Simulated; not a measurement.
## Response of SrTl to small distortions

```
Sr Tl
1.0
     4.06285    0.00000    0.00000
     0.00000    4.06285    0.00000
     0.00000    0.00000    4.06285
Sr Tl
1 1
Direct
  0.00000 0.00000 0.00000
  0.50000 0.50000 0.50000
```

Atom numbers follow the list: Sr1, Tl2.

Structure from Materials Project entry mp-2434 (possibly hypothetical), not relaxed further.

No spin–orbit coupling, which matters for the heavy atoms here.

All numbers below come from an electronic-structure code, DFT, PBEsol, all-electron LAPW, scalar-relativistic.

Sampling and basis: a Γ-centred 10×10×10 k mesh, Fermi–Dirac smearing of 0.05 eV, basis error target 0.25 meV/atom, no spin polarisation.

The unchanged cell is at -0.86 GPa.

In a metal, stresses and small energies carry noise from the k mesh.

x, y and z are the Cartesian axes of the cell as listed; fractional coordinates follow a strain, and an engineering shear is twice the off-diagonal strain component.

With z strained by +1 % at fixed volume: energy change under 1 meV/atom; stress change (xx, yy, zz, yz, xz, xy) 0.15, 0.15, -0.30, 0.00, 0.00, 0.00 GPa, compression positive.

With z strained by -1.5 % at fixed volume: energy change +1 meV/atom; stress change (xx, yy, zz, yz, xz, xy) -0.23, -0.23, 0.47, 0.00, 0.00, 0.00 GPa, compression positive.

(1) With this change (atom 2 (Tl) moved by (0.1155, 0.1155, 0.1155) Å), what becomes of the energy and stress and forces?

(2) What force constant does this one finite step give for Tl2 along its displacement (all its periodic images move with it)?

Answers

(1) Energy change +17 meV/atom; stress change (xx, yy, zz, yz, xz, xy) 0.25, 0.25, 0.25, 0.21, 0.21, 0.21 GPa, compression positive; change of the force on Tl2 (-0.199, -0.199, -0.199) eV/Å.

(2) k = −ΔF·u/|u|² = 1.72 eV/Å², so the force pulls the atom back.

Time and hardware: 4 timed runs behind this (inputs of 2 atoms) took 24 to 80 s of wall time each, on one thread of Arm Neoverse V1 (where recorded). Launch command of the longest: `dft run input.yaml --threads 1 --pin off --max-ram 2048MiB --backend cpu --events-out ev --progress --plain --runs-dir out`. Some hosts were shared, and the program was a development build.
